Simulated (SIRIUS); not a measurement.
# TaN: single point with PBE

The system is TaN.

```
Ta N
1.0
     3.05000    0.00000    0.00000
    -1.52500    2.64138    0.00000
     0.00000    0.00000    4.94000
Ta N
2 2
Direct
  0.33333 0.66667 0.00000
  0.66667 0.33333 0.50000
  0.33333 0.66667 0.38500
  0.66667 0.33333 0.88500
```

```
Program             : SIRIUS 7.10.0
Task                : single point
Functional          : PBE
Potentials or basis : PseudoDojo 0.4.1 PBE standard (scalar relativistic)
Cutoff              : 1152 eV
Density cutoff      : 4606 eV
k mesh              : 10 × 10 × 6
Occupations         : fermi-dirac, width 0.05 eV
Spin                : no spin polarisation
```

```
Pressure               : 135.3 GPa
Largest force          : 2.365 eV/Å
Band gap on the k mesh : none (metal or under the smearing width)
```

Forces in eV/Å, atoms in the order of the input:
```
Ta   0.000  0.000  2.365
Ta   0.000  0.000  2.365
N    0.000  0.000 -2.365
N    0.000  0.000 -2.365
```

Stress tensor (GPa, compression positive):
```
143.60   0.00   0.00
  0.00 143.60   0.00
  0.00   0.00 118.83
```

It took 2.7 min on 1 thread of Arm Neoverse V1, with other jobs on the host, peak memory 0.67 GiB.

Caveat: the pressure on the cell as given is tens of GPa; forces of over 1 eV/Å show positions far from the minimum, so gaps and moduli don't describe the material at rest. Spin-orbit coupling is left out, which matters for the levels of Ta.
